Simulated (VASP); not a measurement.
BaO2:

```
Ba O
1.0
    -1.90080    1.90080    3.38930
     1.90080   -1.90080    3.38930
     1.90080    1.90080   -3.38930
Ba O
1 2
Direct
  0.00000 0.00000 0.00000
  0.60930 0.60930 0.00000
  0.39070 0.39070 0.00000
```

Base run:

* Program: VASP 6.6.1
* Functional: PBE
* Potentials or basis: VASP PAW PBE potentials, release 64 (Ba_sv, O)
* Cutoff: 520 eV
* k mesh: 10 × 10 × 10
* Occupations: fermi-dirac, width 0.05 eV
* Spin: no spin polarisation

Its results: band gap on the k mesh 2.16 eV, direct.

Task: The run is repeated on the same cell with these changes: functional from PBE to LDA; potentials or basis from VASP PAW PBE potentials, release 64 (Ba_sv, O) to VASP PAW LDA potentials, release 64 (Ba_sv, O). What comes out?

Result: Band gap on the k mesh 1.93 eV, direct.

Caveats: spin-orbit coupling is left out, which moves the levels of the heavy elements.

Wall time of the runs with 3 atoms in the input: LDA band structure, 2.3 min; PBE band structure, 2.5 min. They ran on one MPI rank of Intel Xeon Platinum 8259CL (Skylake/Cascade Lake). The times give a sense of scale, and aren't a controlled comparison. The hosts were shared with other jobs.
